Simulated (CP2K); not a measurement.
TaN in CP2K: the effect of functional

TaN:

```xyz
6
Lattice="5.5103 0.0000 0.0000 -2.5302 4.3142 0.0000 -0.6636 0.4645 2.7961" Properties=species:S:1:pos:R:3 pbc="T T T"
Ta   -0.1767    3.1083    1.3962
Ta    2.4935    1.6735    1.4040
Ta    2.3099    4.7632    2.7938
N    -1.0384    4.7758    2.7872
N     1.1586    3.0856    2.7916
N    -0.9911    1.7086    0.0117
```

Alike in all runs:

```yaml
Program: CP2K 2026.2
Potentials_or_basis: POTENTIAL_UZH Ta GTH-PBE-q13, N GTH-PBE-q5; DZVP-MOLOPT-PBE-GTH basis
Density_cutoff: 9184 eV
k_mesh: 6 × 6 × 9
Occupations: fermi-dirac, width 0.05 eV
Spin: no spin polarisation
```

```tsv
functional	pressure (GPa)
LDA	22.0
PBEsol	25.1
AM05	24.1
optB88-vdW	33.1
BLYP	?
TPSS	32.3
```

Task: What does the run with functional BLYP give?

Result: Pressure 42.5 GPa.

Caveats: the potentials were made for another functional, which shifts forces and pressure; the basis of atomic orbitals isn't converged, which shifts pressures, moduli and gaps; the pressure on the cell as given is tens of GPa (some runs).

Runs at the PBE level aren't shown here.

Wall-clock times with 6 atoms in the input: LDA band structure, 2.4 min; PBEsol band structure, 2.5 min; AM05 single point, 2.8 min; optB88-vdW single point, 2.8 min; BLYP single point, 2.9 min; TPSS band structure, 5.6 min. They ran on one thread of Arm Neoverse V2. This isn't a like-for-like benchmark. The hosts were shared, so the times are rough.
